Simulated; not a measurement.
# P vacancy in InP

Level of theory: DFT PBE, scalar-relativistic, plane waves, PAW. Run with 420 eV cutoff, 2×2×2 k-mesh, shifted by half a step, Gaussian smearing of 0.02 eV, collinear spin in charge 0, +2 alone.

Host crystal, relaxed:

```
In P
1.0
     0.00000    2.97989    2.97989
     2.97989    0.00000    2.97989
     2.97989    2.97989    0.00000
In P
1 1
Direct
  0.00000 0.00000 0.00000
  0.25000 0.25000 0.25000
```

Supercell of 32 atoms, rows in host cell vectors: 3 -1 -1; -1 3 -1; -1 -1 3. Atoms relax at the host's cell, keeping the symmetry that the supercell leaves at the site. The cell is small, so energies carry finite-size errors of tenths of an eV. The host's Kohn–Sham gap is 0.44 eV. Atoms are taken from and returned to the elements' standard states. Charged cells are corrected for image charges with the computed static dielectric tensor (mean 15.1) and aligned with the host's potential at far atoms (alignment terms reach 1.19 eV; the program doubts the alignment in some charges, where it is up to 1.19 eV). No band-filling term is added, and the Fermi level counts from the host's valence band top.

Defect: P vacancy at (0.250, 0.250, 0.250) of the host cell.

(1) What is the formation energy of the neutral defect?

(2) Does the neutral defect carry a moment, and how do its surroundings relax?

(3) Charges +3, +2, +1, 0, -1 were computed. Which is stable where in the gap?

Results:

(1) 2.66 eV.

(2) It changes the cell's moment by 0.50 μB (a fraction, from partly filled bands). The nearest neighbours before are 4 In at 2.58 Å; after relaxation the atoms near the site are 4 In at 2.38 Å; the largest move is 0.21 Å.

(3) Among the charges computed the stable one is +3 at the valence band top, changing to +1 at 0.10 eV. In charge 0, -1 the extra carrier would gain by moving to a band edge of the host, so it isn't bound in the gap. In charge +2, 0, -1 the cell has partly filled bands: a level of the defect may be part filled, the carrier may sit in the host's bands, or levels may cross between the k points, so transitions that involve it are doubtful. Without the alignment that the program doubts, the level (+3/+2) would lie at -0.20 eV, outside the gap, so these runs don't decide whether the defect changes charge there. Without the alignment that the program doubts, the level (+1/0) would lie at 0.36 eV, inside the gap, so these runs don't decide whether the defect changes charge there. Levels between neighbouring charges: (+3/+2) 0.22 eV, (+2/+1) -0.02 eV, (+1/0) 0.68 eV, (0/-1) 0.91 eV.

Run times: 8 of the runs behind this took 5.6 s to 2.3 min of wall time each (median 71 s), on 1 to 4 threads of Arm Neoverse V1 or Arm Neoverse V2 (where recorded). Of these: PBE single point (32 atoms), 11 s on 4 threads; PBE relaxation (5 runs, 31 atoms), 66 s to 2.3 min each on 4 threads. Launch command of the longest: `dft run input.yaml --threads 4 --pin off --max-ram 6144MiB --backend cpu --events-out ev --progress --plain --runs-dir out`. Each time covers all that its run computed. Some machines were shared, and the program was a development build.
